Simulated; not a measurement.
# TiSi (Cmmm): band structure with PBE

Aim: the band structure of TiSi with PBE.

Everything below comes from runs of the program. Logs are shortened: lines on timing, memory, paths and dates and some standing lists are left out, and cuts for length are marked.

### 1 The structure

The structure is orthorhombic, space group Cmmm (No. 65). The conventional cell has a = 3.632 Å, b = 4.235 Å, c = 3.804 Å, α = 90.00°, β = 90.00°, γ = 90.00°. Around Ti (site symmetry mmm) lie 8 Si at 2.63 to 2.85 Å and 4 Ti at 2.79 Å. Si (site symmetry mmm) is surrounded by 8 Ti at 2.63 to 2.85 Å and 4 Si at 2.79 Å.

The cell comes from a database or a generator and needn't be the stable form of this composition.

### 2 Band structure, PBE

input.yaml

```yaml
crystal:
  lattice:
    - [1.816178, -2.117624, 0.0]
    - [1.816178, 2.117624, 0.0]
    - [0.0, 0.0, 3.803934]
  atoms:
    - { symbol: Ti, position: [0.5, 0.5, 0.0] }
    - { symbol: Si, position: [0.0, 0.0, 0.5] }
kpoints:
  mp_grid: { grid: [10, 10, 7] }
  band_path:
    path:
      - [0.0, 0.0, 0.0]
      - [0.4338904303, 0.4338904303, 0.0]
      - [0.0, 0.5, 0.0]
      - [0.0, 0.5, 0.5]
      - [0.4338904303, 0.4338904303, 0.5]
      - [0.0, 0.0, 0.5]
      - [0.0, 0.0, 0.0]
      - [-0.5, 0.5, 0.0]
    npoints: 8
scf:
  occupations: { method: gaussian, width: 0.01 }
hamiltonian:
  xc: pbe
  pseudopotentials: { kind: all_electron, lapw: { basis_error: 0.001 } }
output:
  forces: true
  stress: true
  eigenvalues: true
```

Potentials or basis: all-electron LAPW, scalar-relativistic.

Started as:

```sh
$ dft run input.yaml --threads 1 --pin off --max-ram 3072MiB --backend cpu --events-out ev --progress --plain --runs-dir out
```

The log of the run:

```text
Warning: RAYON_NUM_THREADS=1 ignored (pool sized by the plan → 1); use --threads N
LAPW: plane waves up to 7.930 Å⁻¹, error target 1.0e-3 eV per atom; small_component_spin mean_spin; Si in spheres of 1.235 Å, 12 of its electrons in bands, Dirac shells []; Ti in spheres of 1.395 Å, 12 of its electrons in bands, Dirac shells [] (how accurate: hamiltonian.pseudopotentials.lapw.basis_error, Limitations)
Engine: dft, aarch64-unknown-linux-gnu
Pseudopotentials: kind: all_electron
Pseudopotential: Ti, LAPW, valence charge 12, lapw/all_electron/scalar/gaussian/Ti, Koelling and Harmon's equation, gaussian nucleus
Pseudopotential: Si, LAPW, valence charge 12, lapw/all_electron/scalar/gaussian/Si, Koelling and Harmon's equation, gaussian nucleus
Functional definition: PBE
  parameter kappa = 0.804
  parameter beta = 0.06672455060314922
  exchange = pbe_x(kappa = kappa, mu = beta*pi^2/3)
  correlation = pbe_c(beta = beta)
Crystal: 2 atoms, lattice volume = 29.260 Å³
Basis set: ecut = 239.61003333744958 eV, 253 PW (Γ), exchange–correlation at level 2
Bands: 16, of which v1, the nominal top of the filled ones, is band 12 counted from 1 (11 counted from 0)
Symmetry: 8 space group operations
Space group: Cmmm (ITA 65), of the structure as read, at distance tolerance 3.1e-5 Å
k-points: 124 of 700
Non-local potential: Ti, projectors of the file, none
Non-local potential: Si, projectors of the file, none
Initial density: superposition of atomic densities (chi_scale 0.1, normalization cell, long waves kept (reshape's long-wave potential 0.00 eV rms))
Initial wavefunctions: plane waves of lowest kinetic energy (no species holds an atomic orbital)
Functional: x = pbe(κ = 0.804, μ = 0.2195149727645171), c = pbe(β = 0.06672455060314922)
iter 1 solved again at ethr=7.11e-4 eV; its pass at ethr=1.00e-1 eV (dr2=1.71e-1 eV) is discarded
SCF iter   1: F=—  HF=-31126.827717 eV  |F-HF|=—  |Δ(HF+E_count)|=         —  Δρ=2.34e-2  dr2=1.71e-1  ethr=7.11e-4  ⟨swp⟩=2.7  Hψ=14033  notcnv=0
preconditioner: auto → none  [metal: Δε(μ)=0.003 eV  Ē_g=6.358 eV  σ=0.010 eV  W_gap=0.18  n_scr=6 (ndim 8)  ℏωp=19.4 eV  f_vac=0.000  D(μ)=3.53/eV (n_scr^D=44)  sad-step TF]
SCF iter   2: F=—  HF=-31126.729787 eV  |F-HF|=—  |Δ(HF+E_count)|=   9.79e-2  Δρ=1.71e-2  dr2=2.05e-1  ethr=7.11e-4  ⟨swp⟩=3.0  Hψ=6419  notcnv=0
SCF iter   3: F=—  HF=-31126.721374 eV  |F-HF|=—  |Δ(HF+E_count)|=   8.41e-3  Δρ=1.46e-2  dr2=1.32e-1  ethr=7.11e-4  ⟨swp⟩=3.0  Hψ=7045  notcnv=0
iter 4 solved again at ethr=1.60e-5 eV; its pass at ethr=5.49e-4 eV (dr2=3.83e-3 eV) is discarded
SCF iter   4: F=—  HF=-31126.667820 eV  |F-HF|=—  |Δ(HF+E_count)|=   5.36e-2  Δρ=3.50e-3  dr2=3.81e-3  ethr=1.60e-5  ⟨swp⟩=2.1  Hψ=10675  notcnv=0
SCF iter   5: F=—  HF=-31126.667800 eV  |F-HF|=—  |Δ(HF+E_count)|=         —  Δρ=7.39e-4  dr2=4.23e-4  ethr=1.59e-5  ⟨swp⟩=2.0  Hψ=6200  notcnv=0
the basis was enlarged: its passes take 389.5 KiB over the memory plan, 1 of 1 planned eigensolver slots
SCF iter   6: F=—  HF=-31126.667662 eV  |F-HF|=—  |Δ(HF+E_count)|=   1.38e-4  Δρ=1.72e-4  dr2=1.85e-5  ethr=1.76e-6  ⟨swp⟩=2.0  Hψ=5722  notcnv=0
SCF iter   7: F=-31126.667656 eV  HF=-31126.667656 eV  |F-HF|=2.09e-8  |Δ(HF+E_count)|=   6.41e-6  Δρ=1.03e-5  dr2=2.74e-8  ethr=7.71e-8  ⟨swp⟩=2.4  Hψ=5779  notcnv=0
SCF 1 converged in 7 iterations: F = -31126.667656 eV  dr2 = 2.74e-8
NSCF: frozen V_eff on 57 k-points
SCF converged after 7 iterations
Free energy (F): -31126.667656 eV
Harris-Foulkes:  -31126.667656 eV  (|F-HF|=2.09e-8)
Internal energy: -31126.667616 eV  (E = F + TS)
E sigma→0 (E₀):  -31126.667636 eV
Entropy (-TS):   -0.000040 eV (-0.020 meV/atom)
Fermi energy:    14.411132 eV
--- Per-component energies (eV) ---
  E_band       = -805.110536
  E_kinetic    = 31372.616314
  E_xc         = -1718.410481
  E_electrostatic = -60780.873450  (all electrons and nuclei)
  E_smearing   = -0.000040  (= −TS)
  E_closure    = 0.000000  (closes the sum)
  E_atoms      = -31113.477933  (free atoms, spherical and without spin; not in F)
  Σ components = -31126.667656   (vs F -31126.667656, Δ=0.00e0)
  Basis errors (estimates in eV, not in F): energy 1.2e-4 per atom: plane waves 7.9e-5 (4.1e-5 summed), levels above the bands 0.0e0, relativity 7.9e-9, radial functions 4.3e-5, core shells 7.3e-8; eigenvalues (radial functions only) 1.4e-6; not estimated: angular momenta, meshes, grids; target (lapw.basis_error) 1.0e-3; muffin-tin radii Si 1.235 Å, Ti 1.395 Å
--- Forces (eV/Å), atoms counted from 1 ---
  atom   1  Ti     0.00000000     0.00000000     0.00000000
  atom   2  Si     0.00000000     0.00000000     0.00000000
  max |Σ_I F_I| component: 7.89e-31 eV/Å
--- Stress (GPa, compression-positive) ---
       -0.366822       0.000000       0.000000
        0.000000      -0.250292       0.000000
        0.000000       0.000000       0.574491
  P = ⅓ Tr σ = -0.0142 GPa (-0.142 kbar)
--- Band table (eV; the first three rows and the last of 124) ---
  k-point 0: bands = ["-119.7035", "-75.7834", "-75.7475", "-75.6998", "-42.2357", "-18.6473", "-18.2413", "-18.1373", "2.7391", "12.0565", "12.7804", "13.3157", "16.1140", "16.7870", "17.3558", "19.6295"]
  k-point 1: bands = ["-119.7035", "-75.7834", "-75.7475", "-75.6998", "-42.2354", "-18.6553", "-18.2409", "-18.1370", "2.9301", "10.8158", "13.3680", "13.6963", "15.8462", "16.6389", "17.3705", "20.1720"]
  k-point 2: bands = ["-119.7035", "-75.7834", "-75.7475", "-75.6998", "-42.2346", "-18.6733", "-18.2402", "-18.1364", "3.4388", "9.2626", "13.4913", "14.5154", "15.3907", "16.3584", "17.4035", "21.3950"]
  k-point 123: bands = ["-119.7030", "-75.7869", "-75.7500", "-75.6994", "-42.1003", "-18.6872", "-18.6126", "-18.5402", "9.6610", "10.3037", "11.1431", "11.7220", "16.0632", "16.6733", "17.7307", "18.5892"]
```

bands.tsv:

```text
# k_distance	band_0	band_1	band_2	band_3	band_4	band_5	band_6	band_7	band_8	band_9	band_10	band_11	band_12	band_13	band_14	band_15
# fermi_ev = 14.411132
# lock_threshold_ev = 1e-6
# [0, 0, 0] at k_distance = 0.000000
[... 14 lines left out ...]
0.750536	-134.114461	-90.195871	-90.159659	-90.110761	-56.591257	-33.001792	-32.850602	-32.770299	-9.587414	-2.249154	-1.975891	-1.880126	1.014701	2.042133	2.682761	2.950713
0.938170	-134.114372	-90.196465	-90.160077	-90.110681	-56.568448	-32.979315	-32.914960	-32.864276	-8.518029	-2.546692	-2.374219	-2.112860	0.472264	1.799285	2.624388	3.060344
[... 49 lines left out ...]
7.906441	-134.114168	-90.197853	-90.161003	-90.110502	-56.517775	-33.083317	-33.013367	-32.931519	-6.334472	-3.455212	-1.400759	-0.946394	-0.771338	-0.200565	3.059560	3.430420
8.091884	-134.114149	-90.197987	-90.161098	-90.110483	-56.512649	-33.102724	-33.027255	-32.926544	-5.764692	-3.702170	-1.473567	-1.210077	-0.802524	-0.264881	2.895651	3.178676
```

Run time: 20 s. Hardware: 1 thread of Arm Neoverse V1, shared host; peak memory 0.38 GiB.

Results:

```
Free energy             : -31126.6677 eV
Pressure                : 0.0 GPa
Band gap along the path : none (metal or under the smearing width)
```

Stress tensor (GPa, compression positive):
```
-0.37  0.00  0.00
 0.00 -0.25  0.00
 0.00  0.00  0.57
```

Levels at the corners of the path, in eV from the Fermi level:
```tsv
point	band 8	band 9	band 10	band 11	band 12	band 13	band 14	band 15	band 16
Γ	-32.55	-11.67	-2.35	-1.63	-1.10	1.70	2.38	2.94	5.22
X	-32.93	-5.84	-3.58	-2.78	-0.68	-0.68	-0.12	3.36	3.85
S	-32.56	-7.59	-6.27	-2.81	-0.80	1.71	2.37	4.26	4.83
R	-32.56	-7.87	-4.75	-2.58	-1.68	1.44	1.87	1.89	3.33
A	-32.96	-4.68	-4.62	-3.64	-1.94	2.06	2.13	2.57	4.15
Z	-32.55	-10.32	-6.44	-0.80	0.62	0.66	1.73	3.03	7.01
Γ	-32.55	-11.67	-2.35	-1.63	-1.10	1.70	2.38	2.94	5.22
Y	-32.93	-5.76	-3.70	-1.47	-1.21	-0.80	-0.26	2.90	3.18
```
